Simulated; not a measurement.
Runs of the program on SnSb (Stistaite). It takes space group R-3m (No. 166, trigonal). The conventional cell has a = 4.307 Å, b = 4.307 Å, c = 10.721 Å, α = 90.00°, β = 90.00°, γ = 120.00°. Sb (site symmetry -3m) is surrounded by 6 Sn at 3.06 Å. Sn (site symmetry -3m) has 6 Sb at 3.06 Å as nearest neighbours.

```csv
task,level,potentials or basis,spin,cell,k mesh,cutoff (eV),pressure (GPa),relaxed volume (Å³/atom)
band structure,LDA,"all-electron LAPW, scalar-relativistic",off,as given,8 × 8 × 8,203,(a),-
relaxation of cell and atoms,revPBE+D4,"all-electron LAPW, scalar-relativistic",off,relaxed,8 × 8 × 8,-,0.0,28.11
relaxation of cell and atoms,BLYP+D4,"all-electron LAPW, scalar-relativistic",off,relaxed,8 × 8 × 8,-,0.0,29.35
band structure,PBEsol,"all-electron LAPW, scalar-relativistic",off,as given,8 × 8 × 8,203,-1.0,-
relaxation of cell and atoms,PBEsol+D3(BJ),"all-electron LAPW, scalar-relativistic",off,relaxed,8 × 8 × 8,-,0.0,27.06
band structure,PBEsol,"all-electron LAPW, relativistic spinors","SOC, no magnetisation",as given,6 × 6 × 6,203,-1.0,-
relaxation of cell and atoms,revPBE,"all-electron LAPW, scalar-relativistic",off,relaxed,8 × 8 × 8,-,0.0,(b)
```

Alike in all rows: smearing fermi-dirac 0.05 eV; basis error allowed 0.001 eV/atom.

Task: Fill in the values left out.

Result: (a) -2.3; (b) 30.25.

Caveats: the k mesh is thin for a metal, which can move the energy by tens of meV per atom (some runs).

Runs at the PBE level aren't shown here.

Wall-clock times with 2 atoms in the input: PBEsol band structure, 17 s; LDA band structure, 22 s; PBEsol+D3(BJ) cell relaxation, 40 s; revPBE+D4 cell relaxation, 43 s; BLYP+D4 cell relaxation, 50 s; revPBE cell relaxation, 58 s; PBEsol band structure with spin-orbit coupling, 74 s. They ran on one thread of Arm Neoverse V1 or Arm Neoverse V2. This isn't a like-for-like benchmark. The hosts were shared with other jobs. The program was a development build.
